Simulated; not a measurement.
Crystal: FeNi (Tetrataenite).

```
Ni Fe
1.0
     2.53300    0.00000    0.00000
     0.00000    2.53300    0.00000
     0.00000    0.00000    3.58200
Ni Fe
1 1
Direct
  0.50000 0.50000 0.50000
  0.00000 0.00000 0.00000
```

| Quantity | Value |
| --- | --- |
| Program | unnamed code |
| Task | single point |
| Functional | PBEsol |
| Potentials or basis | all-electron LAPW, scalar-relativistic |
| Cutoff | 298 eV (chosen from the basis error) |
| Basis error allowed | 0.001 eV/atom |
| k mesh | 10 × 10 × 8 |
| Occupations | fermi-dirac, width 0.05 eV |
| Spin | collinear spin, ferromagnetic start |
| Starting moments | [1.0, 3.0] μB |

On this cell: pressure -11.6 GPa; largest force under 0.003 eV/Å; net moment 3.31 μB per cell; site moments Ni +0.66; Fe +2.71 μB; band gap on the k mesh none (metal or under the smearing width).

The same run follows on a disturbed copy (atoms moved at random, drawn with an rms of 0.05 Å):

```
Ni Fe
1.0
     2.53300    0.00000    0.00000
     0.00000    2.53300    0.00000
     0.00000    0.00000    3.58200
Ni Fe
1 1
Direct
  0.50034 0.48919 0.50325
  0.00344 0.99289 0.01196
```

**Question.** What changes?

**Answer.** The energy (extrapolated to zero smearing) moves by +2.0 meV/atom; pressure -11.5 GPa; largest force 0.237 eV/Å; net moment 3.31 μB per cell; site moments Ni +0.67; Fe +2.71 μB; band gap on the k mesh none (metal or under the smearing width).

Forces on the atoms (eV/Å):
```
Ni   0.030  0.036  0.232
Fe  -0.030 -0.036 -0.232
```

Timing: of two timed runs behind this (PBEsol single point; inputs of 2 atoms), the shorter took 36 s of wall time and the longer 3.5 min, on 2 threads of Arm Neoverse V1. Launch command: `dft run input.yaml --threads 2 --pin off --max-ram 6144MiB --backend cpu --events-out ev --progress --plain --runs-dir out`. The hosts were shared, and the program was a development build.
